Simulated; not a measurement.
Runs of the program on GdSi2Rh2. Symmetry: I4/mmm, No. 139, tetragonal system. The conventional cell has a = 4.054 Å, b = 4.054 Å, c = 10.013 Å, α = 90.00°, β = 90.00°, γ = 90.00°. Gd (site symmetry 4/mmm) has 8 Si at 3.12 Å and 8 Rh at 3.22 Å as nearest neighbours. Around Rh (site symmetry -4m2) lie 4 Si at 2.39 Å. Si (site symmetry 4mm) has 4 Rh at 2.39 Å and 1 Si at 2.47 Å as nearest neighbours. The cell is a database's computed one.

| cell | target pressure (GPa) | gap on the mesh (eV) | pressure (GPa) | moment (μB) |
| --- | --- | --- | --- | --- |
| relaxed | 0 | none | 0.0 | 7.12 |
| relaxed to 10 GPa | 10 | none | 10.0 | 7.12 |
| relaxed to 5 GPa | 5 | none | 5.0 | 7.13 |
| relaxed to 20 GPa | 20 | none | 20.0 | 7.11 |
| relaxed to 2 GPa | 2 | none | 2.0 | 7.13 |
| relaxed to 30 GPa | 30 | none | 30.0 | (a) |

Alike in all rows: task relaxation of cell and atoms; level PBE; potentials or basis built-in PAW; spin collinear, ferromagnetic start; k mesh 9 × 9 × 9; cutoff (eV) 420; smearing fermi-dirac 0.05 eV.

Task: Fill in the values left out.

Result: (a) 7.08.

Caveats: the plane-wave basis is chosen anew once the cell has moved, so the energies of steps on either side of that aren't comparable; spin-orbit coupling is left out, which moves the levels of the heavy elements; without U or exact exchange the f levels are misplaced, which can close gaps and shift moments and volumes.

A k mesh can miss the band edges, and the runs leave out spin-orbit coupling on Gd, Rh.

A gap of «none» marks a metal or a gap under the smearing width.

Time and hardware: 6 timed runs behind this (PBE cell relaxation; inputs of 5 atoms) needed 2.1 to 3.4 min of wall time each (median 2.8 min), on 2 threads of Arm Neoverse V1. Launch command: `dft run input.yaml --threads 2 --pin off --max-ram 5632MiB --backend cpu --events-out ev --progress --plain --runs-dir out`. The hosts were shared with other jobs. The program was a development build.
